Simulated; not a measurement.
Al5HO8, one structure, two calculations

Cell: a COD entry (perhaps calculated rather than measured), ions relaxed with PBE at fixed cell.

```
Al H O
1.0
     5.61530    0.00000    0.00000
    -2.80765    4.86299    0.00000
     0.00000    0.00000    8.82490
Al H O
10 2 16
Direct
  0.16575 0.33149 0.36467
  0.66851 0.83425 0.36467
  0.16575 0.83425 0.36467
  0.33149 0.16575 0.86467
  0.83425 0.66851 0.86467
  0.83425 0.16575 0.86467
  0.66667 0.33333 0.15830
  0.33333 0.66667 0.65830
  0.33333 0.66667 0.04618
  0.66667 0.33333 0.54618
  0.00000 0.00000 0.09611
  0.00000 0.00000 0.59611
  0.00000 0.00000 0.98412
  0.00000 0.00000 0.48412
  0.51453 0.02907 0.00027
  0.97093 0.48547 0.00027
  0.51453 0.48547 0.00027
  0.02907 0.51453 0.50027
  0.48547 0.97093 0.50027
  0.48547 0.51453 0.50027
  0.33163 0.16581 0.26173
  0.83419 0.16581 0.26173
  0.83419 0.66837 0.26173
  0.16581 0.33163 0.76173
  0.16581 0.83419 0.76173
  0.66837 0.83419 0.76173
  0.33333 0.66667 0.25329
  0.66667 0.33333 0.75329
```

Atom numbers follow the list; atoms alike are taken as one site, whose name carries the number of the first.

First run. All values are calculated (DFT, PBE, plane waves and PAW, scalar-relativistic, 420 eV cutoff, Γ-centred 5×5×3 k-points, Fermi–Dirac smearing 0.02 eV), not measured.

```csv
site,atom,V_zz (10²¹ V/m²),η
Al1,1,1.37,0.74
Al7,7,0.58,0.00
Al9,9,1.88,0.00
H,11,3.41,0.00
O13,13,10.26,0.00
O15,15,3.09,0.03
O21,21,-4.80,0.53
O27,27,2.59,0.00
```

Second run. The same atoms and settings, except that the functional is r2SCAN and the cutoff is 500 eV.

(1) What does the second run give?

Answers

(1) 

```csv
site,atom,V_zz,η,change of V_zz
Al1,1,1.36,0.72,-0.01
Al7,7,0.60,0.00,+0.02
Al9,9,1.88,0.00,0.00
H,11,3.33,0.00,-0.08
O13,13,10.62,0.00,+0.36
O15,15,3.03,0.06,-0.06
O21,21,-4.83,0.51,-0.03
O27,27,2.54,0.00,-0.05
```

The largest change of V_zz is on O13, from 10.26 to 10.62. In per cent, |V_zz| changes by 0 to +2 on Al, -2 on H, -2 to +3 on O (all sites that start above 0.5).

For the second run: At this cell the principal stresses reach 5 GPa in size with r2SCAN, which can matter for small gradients. The largest force is 0.4 eV/Å, so the atoms aren't at the calculated equilibrium and relaxing them would move these values. With these PAW files V_zz is typically within 2 to 3 % of all-electron values, but misses above 10 % occur on Al.

Cost: of two timed runs behind this (inputs of 28 atoms), the shorter needed 59 s of wall time and the longer 63 s, on one thread of Arm Neoverse V2. Launch command: `dft run input.yaml --threads 1 --pin off --max-ram 2560MiB --backend cpu --events-out ev --progress --plain --runs-dir out`. The hosts were shared with other jobs. The program was a development build.
